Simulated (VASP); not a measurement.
# GaAs: equation of state with PBE

The system is GaAs.

```
As Ga
1.0
    -2.47805    2.63170    1.48483
     2.47805   -2.63170    1.48483
     2.47805    2.63170   -1.48483
As Ga
1 1
Cartesian
  0.0000 0.0000 2.8284
  0.0000 2.6317 0.3031
```

Measurements of this composition are mostly on another form, of space group No. 216.

```json
{"Program": "VASP 6.6.1", "Task": "equation of state", "Functional": "PBE", "Potentials or basis": "VASP PAW PBE potentials, release 64 (As, Ga_d)", "Cutoff": "520 eV", "k mesh": "10 × 10 × 10", "Occupations": "fermi-dirac, width 0.05 eV", "Spin": "no spin polarisation"}
```

```json
{
 "Equilibrium volume": "19.37 Å³/atom",
 "Bulk modulus at fixed shape and positions": "65 GPa",
 "Pressure derivative of the bulk modulus": "4.4"
}
```

Energy against volume, from the lowest point:
| volume (Å³/atom) | energy (meV/atom) |
| --- | --- |
| 18.205 | 15.94 |
| 18.592 | 6.87 |
| 18.979 | 1.68 |
| 19.367 | 0.00 |
| 19.754 | 1.47 |
| 20.141 | 5.75 |
| 20.529 | 12.54 |

All runs of the series together: 12 min on 1 thread of Intel(R) Xeon(R) Platinum 8488C (Sapphire Rapids), on a shared host.

Caveat: the cell was scaled at fixed shape and fractional positions, which overstates the stiffness of a crystal with free parameters, most of all of layers and chains.
